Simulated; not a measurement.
Crystal: Ti2CN.

```
CELL_PARAMETERS angstrom
1.51362 0.87389 4.95553
-1.51362 0.87389 4.95553
0.00000 -1.74778 4.95553
ATOMIC_POSITIONS crystal
Ti 0.25077 0.25077 0.25077
Ti 0.74923 0.74923 0.74923
N 0.50000 0.50000 0.50000
C 0.00000 0.00000 0.00000
```

The cell comes from a database or a generator and needn't be the stable form of this composition.

Base run:

* Program: an electronic-structure code
* Functional: PBEsol
* Potentials or basis: built-in PAW
* Cutoff: 420 eV (not typed: the program's choice for these potentials)
* k mesh: 10 × 10 × 10
* Occupations: fermi-dirac, width 0.05 eV
* Spin: no spin polarisation
* Hubbard terms: Ti d U = 8 eV

Its results: band gap on the k mesh none (metal or under the smearing width); pressure 6.0 GPa; largest force 0.127 eV/Å.

Question: The run is repeated on the same cell with these changes: hubbard terms from Ti d U = 8 eV to Ti d U = 3 eV. What comes out?

Answer: Band gap on the k mesh none (metal or under the smearing width); pressure -2.5 GPa; largest force 0.017 eV/Å.

Caveats: U without spin polarisation on a metal has little footing; the PAW data sets come from PBE, with cores solved anew for the run's functional, which leaves a small shift of forces and pressure; the density of states is complete only up to the lowest level of the last band computed.

Two timed runs behind this (inputs of 4 atoms) took 11 s of wall time each, on 2 threads of Arm Neoverse V2. Launch command: `dft run input.yaml --threads 2 --pin off --max-ram 5632MiB --backend cpu --events-out ev --progress --plain --runs-dir out`. The hosts were shared, so the times are rough. The program was a development build.
